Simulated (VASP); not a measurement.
# CdO2 (P-3m1) in VASP: notebook

One crystal, CdO2, is run at these levels: PBE, LDA; tasks: RPA correlation energy, equation of state.

All numbers are computed with VASP 6.6.1; they aren't measurements. Logs are shortened: lines on timing, memory, paths and dates and some standing lists are left out, and cuts for length are marked.

## 1. The crystal as given

Symmetry: P-3m1, No. 164, trigonal system. Conventional cell: a = 3.330 Å, b = 3.330 Å, c = 3.527 Å, α = 90.00°, β = 90.00°, γ = 120.00°. Around Cd (site symmetry -3m) lie 6 O at 2.17 Å. O (site symmetry 3m) is surrounded by 3 Cd at 2.17 Å and 3 O at 2.44 Å.

The cell comes from a database or a generator and needn't be the stable form of this composition.

## 2. RPA correlation energy, PBE (volume scaled by 0.96)

The input, POSCAR:

```
CdO2
1.0
    3.4292477416      0.0000000000      0.0000000000
   -1.7146238708      2.9698156600      0.0000000000
    0.0000000000      0.0000000000      4.0920140466
Cd O
1 2
Direct
    0.0000000000      0.0000000000      0.0000000000
    0.3333333333      0.6666666667      0.2442190000
    0.6666666667      0.3333333333      0.7557810000
```

The input, INCAR.step1:

```
ALGO = Normal
EDIFF = 1E-8
ENCUT = 400
GGA = PE
ISMEAR = 0
LASPH = True
LCHARG = False
LREAL = False
LWAVE = True
NELM = 60
PREC = Accurate
SIGMA = 0.05
```

The input, INCAR.step2:

```
AEXX = 1.0
AGGAC = 0.0
ALDAC = 0.0
ALGO = EIGENVAL
EDIFF = 1E-8
ENCUT = 400
GGA = PE
ISMEAR = 0
ISTART = 1
LASPH = True
LCHARG = False
LHFCALC = True
LREAL = False
LWAVE = False
NELM = 1
PREC = Accurate
PRECFOCK = Fast
SIGMA = 0.05
```

The input, INCAR.step3:

```
ALGO = Exact
EDIFF = 1E-8
ENCUT = 400
GGA = PE
ISMEAR = 0
ISTART = 1
LASPH = True
LCHARG = False
LOPTICS = True
LREAL = False
LWAVE = True
NBANDS = 769
NELM = 1
PREC = Accurate
SIGMA = 0.05
```

The input, INCAR.step4:

```
ALGO = ACFDT
EDIFF = 1E-8
ENCUT = 400
ENCUTGW = 250
GGA = PE
ISMEAR = 0
ISTART = 1
LASPH = True
LCHARG = False
LREAL = False
LWAVE = False
NBANDS = 769
NELM = 60
NOMEGA = 12
PREC = Accurate
PRECFOCK = Fast
SIGMA = 0.05
```

The input, KPOINTS:

```
k-points
0
Gamma
  4 4 3
```

Potentials or basis: VASP PAW PBE potentials, release 64 (Cd_GW, O_GW).

Command:

```sh
$ cat potpaw_PBE.64/Cd_GW/POTCAR potpaw_PBE.64/O_GW/POTCAR > POTCAR
$ cp INCAR.step1 INCAR
$ mpirun -np 1 vasp_std > vasp.out
$ cp INCAR.step2 INCAR
$ mpirun -np 1 vasp_std > vasp.out
$ cp INCAR.step3 INCAR
$ mpirun -np 1 vasp_std > vasp.out
$ cp INCAR.step4 INCAR
$ mpirun -np 1 vasp_std > vasp.out
```

OUTCAR:

```text
EDIFF = 1E-8
   ENCUT = 400
   ENCUTGW = 250
   GGA = PE
   ISMEAR = 0
   ISTART = 1
   LASPH = True
   LREAL = False
   NELM = 60
   PREC = Accurate
   PRECFOCK = Fast

 ion  position               nearest neighbor table
   1  0.000  0.000  0.000-   2 2.22   3 2.22   2 2.22   3 2.22   3 2.22   2 2.22
   2  0.333  0.667  0.244-   1 2.22   1 2.22   1 2.22
   3  0.667  0.333  0.756-   1 2.22   1 2.22   1 2.22

  LATTYP: Found a hexagonal cell.
 ALAT       =     3.4292477416
 C/A-ratio  =     1.1932687152

  Lattice vectors:

 A1 = (   3.4292477416,   0.0000000000,   0.0000000000)
 A2 = (  -1.7146238708,   2.9698156600,   0.0000000000)
 A3 = (   0.0000000000,   0.0000000000,   4.0920140466)

Analysis of symmetry for initial positions (statically):
=====================================================================
 Subroutine PRICEL returns:
 Original cell was already a primitive cell.

 Routine SETGRP: Setting up the symmetry group for a
 hexagonal supercell.

 Subroutine GETGRP returns: Found 12 space group operations
 (whereof 12 operations were pure point group operations)
 out of a pool of 24 trial point group operations.

The static configuration has the point symmetry D_3d.

Analysis of symmetry for dynamics (positions and initial velocities):
=====================================================================
 Subroutine PRICEL returns:
 Original cell was already a primitive cell.

 Routine SETGRP: Setting up the symmetry group for a
 hexagonal supercell.

 Subroutine GETGRP returns: Found 12 space group operations
 (whereof 12 operations were pure point group operations)
 out of a pool of 24 trial point group operations.

The dynamic configuration has the point symmetry D_3d.

 Subroutine INISYM returns: Found 12 space group operations
 (whereof 12 operations are pure point group operations),
 and found     1 'primitive' translations

----------------------------------------------------------------------------------------

                                     Primitive cell

  volume of cell :      41.6740

  direct lattice vectors                    reciprocal lattice vectors
     3.429247742  0.000000000  0.000000000     0.291609144  0.168360618  0.000000000
    -1.714623871  2.969815660  0.000000000     0.000000000  0.336721236  0.000000000
     0.000000000  0.000000000  4.092014047     0.000000000  0.000000000  0.244378438

  length of vectors
     3.429247742  3.429247742  4.092014047     0.336721236  0.336721236  0.244378438

  position of ions in fractional coordinates (direct lattice)
     0.000000000  0.000000000  0.000000000
     0.333333333  0.666666667  0.244219000
     0.666666667  0.333333333  0.755781000

  ion indices of the primitive-cell ions
   primitive index   ion index
                 1           1
                 2           2
                 3           3

----------------------------------------------------------------------------------------

 KPOINTS: k-points

Automatic generation of k-mesh.
 Grid dimensions read from file:
 generate k-points for:    4    4    3

 Generating k-lattice:

  Cartesian coordinates                     Fractional coordinates (reciprocal lattice)
     0.072902286  0.042090155  0.000000000     0.250000000  0.000000000  0.000000000
     0.000000000  0.084180309  0.000000000     0.000000000  0.250000000  0.000000000
     0.000000000  0.000000000  0.081459479     0.000000000  0.000000000  0.333333333

  Length of vectors
     0.084180309  0.084180309  0.081459479

  Shift w.r.t. Gamma in fractional coordinates (k-lattice)
     0.000000000  0.000000000  0.000000000

 Subroutine IBZKPT returns following result:
 ===========================================

 Found      9 irreducible k-points:

 Following reciprocal coordinates:
            Coordinates               Weight
  0.000000  0.000000  0.000000      1.000000
  0.250000  0.000000  0.000000      6.000000
  0.500000  0.000000  0.000000      3.000000
  0.250000  0.250000  0.000000      6.000000
  0.000000  0.000000  0.333333      2.000000
  0.250000  0.000000  0.333333      6.000000
  0.000000  0.250000  0.333333      6.000000
  0.500000  0.000000  0.333333      6.000000
  0.250000  0.250000  0.333333     12.000000
   k-points           NKPTS =      9   k-points in BZ     NKDIM =     48   number of bands    NBANDS=    769
   number of dos      NEDOS =    301   number of ions     NIONS =      3
   total plane-waves  NPLWV =  16128
   dimension x,y,z NGX =    24 NGY =   24 NGZ =   28
   dimension x,y,z NGXF=    48 NGYF=   48 NGZF=   56
   ions per type =               1   2
   NGX,Y,Z   is equivalent  to a cutoff of  11.63, 11.63, 11.38 a.u.
   NGXF,Y,Z  is equivalent  to a cutoff of  23.27, 23.27, 22.75 a.u.
 SYSTEM =  unknown system
   PREC   = accura    normal or accurate (medium, high low for compatibility)
   ISTART =      1    job   : 0-new  1-cont  2-samecut
   ICHARG =      0    charge: 1-file 2-atom 10-const
   ISPIN  =      1    spin polarized calculation?
   LNONCOLLINEAR =      F non collinear calculations
   LSORBIT =      F    spin-orbit coupling
   LASPH  =      T    aspherical Exc in radial PAW
   ENCUT  =  400.0 eV  29.40 Ry    5.42 a.u.   5.59  5.59  6.67*2*pi/ulx,y,z
   NELM   =     60;   NELMIN=  2; NELMDL=  0     # of ELM steps
   EDIFF  = 0.1E-07   stopping-criterion for ELM
   LREAL  =      F    real-space projection
   EDIFFG = 0.1E-06   stopping-criterion for IOM
   NSW    =      0    number of steps for IOM
   IBRION =     -1    ionic relax: 0-MD 1-quasi-New 2-CG
   NFREE  =      0    steps in history (QN), initial steepest desc. (CG)
   ISIF   =      0    stress and relaxation
   ISYM   =      3    0-nonsym 1-usesym 2-fastsym
   POTIM  = 0.5000    time-step for ionic-motion
   TEBEG  =    0.0;   TEEND  =   0.0 temperature during run
   PSTRESS=    0.0 pullay stress
   NELECT =      24.0000    total number of electrons
   NUPDOWN=      -1.0000    fix difference up-down
   EMIN   =  10.00;   EMAX   =-10.00  energy-range for DOS
   EFERMI =   0.00;   METHOD = LEGACY
   ISMEAR =     0;   SIGMA  =   0.05  broadening in eV -4-tet -1-fermi 0-gaus
   EFERMI_NEDOS =   21; number of points for ismear=-14 and -15
   IALGO  =     38    algorithm
   IMIX   =      4    mixing-type and parameters
     AMIX     =   0.40;   BMIX     =  1.00
     AMIX_MAG =   1.60;   BMIX_MAG =  1.00
  volume/ion in A,a.u.               =      13.89        93.74
  Fermi-wavevector in a.u.,A,eV,Ry     =   1.362041  2.573884 25.240915  1.855155
  Thomas-Fermi vector in A             =   2.488565
   LORBIT       =      0    0 simple, 1 ext, 2 COOP (PROOUT), +10 PAW based schemes
   GGA     = PE    functional components
   LHFCALC =     T    Hartree Fock is set to
   PRECFOCK=fast      Normal, Fast or Accurate (Low or Medium for compatibility)
   ENCUT4O =  -1.0   cutoff for four orbital integrals eV
   NKREDX  =     1    reduce k-point grid by
   NKREDY  =     1    reduce k-point grid by
   NKREDZ  =     1    reduce k-point grid by
   AEXX    =    1.0000 exact exchange contribution
   HFSCREEN=    0.0000 screening length (either q_TF or 0.3 A-1)
   HFSCREENC=   0.0000 screening length for correlation (either q_TF or 0.3 A-1)
   ENCUTFOCK=  -1.0 apply spherical cutoff to Coloumb kernel
   IVDW    =     0    specifies the selected vdW correction
   LEPSILON=     F    determine dielectric tensor
   LRPA    =     F    only Hartree local field effects (RPA)
   LRPAFORCE           =     F    calculate RPA forces
   ENCUTGW             = 250.0    cutoff for response function in eV
   ENCUTGWSOFT         = 200.0    soft cutoff for Coulomb kernel in GW response function in eV
   ENCUTLF             =  -1.0    cutoff for local field effects
   NELMGW              =     1    number of iterations in solving QP/BSE equation
   NELMHF              =     1    number of iterations in the inner HF iteration
   NKREDLFX            =     1    NKREDLFY  =   1   NKREDLFZ  =   1
 non-spin polarized calculation
 Gauss-broadening in eV      SIGMA  =   0.05
  energy-cutoff  :      400.00
  volume of cell :       41.67
 maximum number of plane-waves:       769
 NGX is ok and might be reduce to    24
  NGX = 14; NGY = 14; NGZ = 16
   NGX = 11   NGY = 11   NGZ = 13
 maximum number of plane-waves:       388

      cutoff energy     smooth cutoff   RPA   correlation   Hartree contr. to MP2
---------------------------------------------------------------------------------
            250.000           200.000      -39.4568254011    -3662.7575899034
            238.095           190.476      -39.2041820312    -3662.3925192532
            226.757           181.406      -38.9343374504    -3661.9957622902
            215.959           172.768      -38.6440533597    -3661.5631798721
            205.676           164.541      -38.3358986140    -3661.0958700073
            195.882           156.705      -38.0091640138    -3660.5877178013
            186.554           149.243      -37.6608829655    -3660.0285886398
            177.670           142.136      -37.2973378038    -3659.4260659270
  linear regression
  converged value                          -42.6793128883    -3667.7528610220
```

It took 34 min on 1 thread of Intel Xeon Platinum 8488C (Sapphire Rapids), shared host; peak memory 0.67 GiB.

The run converged, but a check on its numbers failed (symmetry, net force, bounds or a known fault of this set-up), so they aren't taken as properties of the crystal.

Caveat: the k mesh is coarse (spacing up to 0.53 Å⁻¹), so the values aren't converged; the cutoff lies under the usual one of these potentials, so the numbers hold a large basis-set error; the ground state has no gap, which makes the many-body step unreliable.

## 3. Equation of state, LDA, 10.84 Å³/atom (a relaxed cell with its volume scaled by 0.96)

The input, INCAR:

```
PREC = Accurate
ENCUT = 520
EDIFF = 1E-7
ISMEAR = -1
SIGMA = 0.05
LREAL = False
LASPH = True
NELM = 80
ALGO = Normal
ISIF = 2
LWAVE = False
LCHARG = False
```

The input, KPOINTS:

```
Automatic mesh
0
Gamma
  8 8 6
```

The input, POSCAR:

```
CdO2                                    
1.0
    3.2848448314     -0.0000000000     -0.0000000000
   -1.6424224157      2.8447590714      0.0000000000
   -0.0000000000      0.0000000000      3.4789953905
  Cd              O             
     1     2
Direct
     0.0000000000000000    1.0000000000000000    0.0000000000000000
     0.3333333332999970    0.6666666667000030    0.2877878753335119
     0.6666666667000030    0.3333333332999970    0.7122121246664881
```

Potentials or basis: VASP PAW LDA potentials, release 64 (Cd, O).

Command:

```sh
$ cat potpaw_LDA.64/Cd/POTCAR potpaw_LDA.64/O/POTCAR > POTCAR
$ mpirun -np 1 vasp_std > vasp.out
```

Wall time 16 s (1 thread of Intel Xeon Platinum 8488C (Sapphire Rapids), shared host); peak memory 0.14 GiB.

It converged, with:

* Free energy: -12.8187 eV
* Pressure: 7.4 GPa
* Largest force: 0.234 eV/Å
* Band gap on the k mesh: none (metal or under the smearing width)

## 4. Equation of state, LDA, 11.06 Å³/atom (a relaxed cell with its volume scaled by 0.98)

INCAR is that of step 3.

KPOINTS is that of step 3.

The input, POSCAR:

```
CdO2                                    
1.0
    3.3074996496     -0.0000000000     -0.0000000000
   -1.6537498248      2.8643787195      0.0000000000
   -0.0000000000      0.0000000000      3.5029892203
  Cd              O             
     1     2
Direct
     0.0000000000000000    1.0000000000000000    0.0000000000000000
     0.3333333332999970    0.6666666667000030    0.2877878753335119
     0.6666666667000030    0.3333333332999970    0.7122121246664881
```

Command:

```sh
$ cat potpaw_LDA.64/Cd/POTCAR potpaw_LDA.64/O/POTCAR > POTCAR
$ mpirun -np 1 vasp_std > vasp.out
```

Wall time 25 s (1 thread of Intel Xeon Platinum 8488C (Sapphire Rapids), shared host); peak memory 0.15 GiB.

The run converged. Its results:

* Free energy: -12.8426 eV
* Pressure: 3.6 GPa
* Largest force: 0.113 eV/Å
* Band gap on the k mesh: none (metal or under the smearing width)

## 5. Equation of state, LDA, 11.29 Å³/atom

INCAR is that of step 4.

KPOINTS is that of step 4.

The input, POSCAR:

```
CdO2                                    
1.0
    3.3298482981     -0.0000000000     -0.0000000000
   -1.6649241491      2.8837332169      0.0000000000
   -0.0000000000      0.0000000000      3.5266587844
  Cd              O             
     1     2
Direct
     0.0000000000000000    1.0000000000000000    0.0000000000000000
     0.3333333332999970    0.6666666667000030    0.2877878753335119
     0.6666666667000030    0.3333333332999970    0.7122121246664881
```

Command:

```sh
$ cat potpaw_LDA.64/Cd/POTCAR potpaw_LDA.64/O/POTCAR > POTCAR
$ mpirun -np 1 vasp_std > vasp.out
```

It took 24 s on 1 thread of Intel Xeon Platinum 8488C (Sapphire Rapids), shared host; peak memory 0.15 GiB.

The run converged. Its results:

```yaml
Free_energy: -12.8514 eV
Pressure: 0.2 GPa
Band_gap_on_the_k_mesh: none (metal or under the smearing width)
```

## 6. Equation of state, LDA, 11.51 Å³/atom (a relaxed cell with its volume scaled by 1.02)

INCAR is that of step 5.

KPOINTS is that of step 5.

The input, POSCAR:

```
CdO2                                    
1.0
    3.3519009163     -0.0000000000     -0.0000000000
   -1.6759504581      2.9028313444      0.0000000000
   -0.0000000000      0.0000000000      3.5500148213
  Cd              O             
     1     2
Direct
     0.0000000000000000    1.0000000000000000    0.0000000000000000
     0.3333333332999970    0.6666666667000030    0.2877878753335119
     0.6666666667000030    0.3333333332999970    0.7122121246664881
```

Potentials or basis: VASP PAW LDA potentials, release 64 (Cd, O).

Command:

```sh
$ cat potpaw_LDA.64/Cd/POTCAR potpaw_LDA.64/O/POTCAR > POTCAR
$ mpirun -np 1 vasp_std > vasp.out
```

It took 22 s on 1 thread of Intel Xeon Platinum 8488C (Sapphire Rapids), shared host; peak memory 0.15 GiB.

Results (log left out):

```
Free energy            : -12.8469 eV
Pressure               : -2.7 GPa
Largest force          : 0.099 eV/Å
Band gap on the k mesh : none (metal or under the smearing width)
```

## 7. Equation of state, LDA, 11.74 Å³/atom (a relaxed cell with its volume scaled by 1.04)

INCAR is that of step 6.

KPOINTS is that of step 6.

The input, POSCAR:

```
CdO2                                    
1.0
    3.3736671165     -0.0000000000     -0.0000000000
   -1.6868335583      2.9216814268      0.0000000000
   -0.0000000000      0.0000000000      3.5730675115
  Cd              O             
     1     2
Direct
     0.0000000000000000    1.0000000000000000    0.0000000000000000
     0.3333333332999970    0.6666666667000030    0.2877878753335119
     0.6666666667000030    0.3333333332999970    0.7122121246664881
```

Command:

```sh
$ cat potpaw_LDA.64/Cd/POTCAR potpaw_LDA.64/O/POTCAR > POTCAR
$ mpirun -np 1 vasp_std > vasp.out
```

Run time: 25 s. Hardware: 1 thread of Intel Xeon Platinum 8488C (Sapphire Rapids), shared host; peak memory 0.15 GiB.

It converged, with:

```
Free energy            : -12.8306 eV
Pressure               : -5.4 GPa
Largest force          : 0.193 eV/Å
Band gap on the k mesh : none (metal or under the smearing width)
```

## 8. Equation of state, LDA

No new run: the results of the series are fitted here.

What came out:

* Equilibrium volume: 11.32 Å³/atom
* Bulk modulus at fixed shape and positions: 155 GPa
* Pressure derivative of the bulk modulus: 5.0 (rough: it moves with the points fitted)

Energy against volume, from the lowest point:
| volume (Å³/atom) | energy (meV/atom) |
| --- | --- |
| 10.837 | 10.91 |
| 11.062 | 2.94 |
| 11.288 | 0.00 |
| 11.514 | 1.49 |
| 11.740 | 6.94 |

Caveat: the cell was scaled at fixed shape and fractional positions, which overstates the stiffness of a crystal with free parameters, most of all of layers and chains.
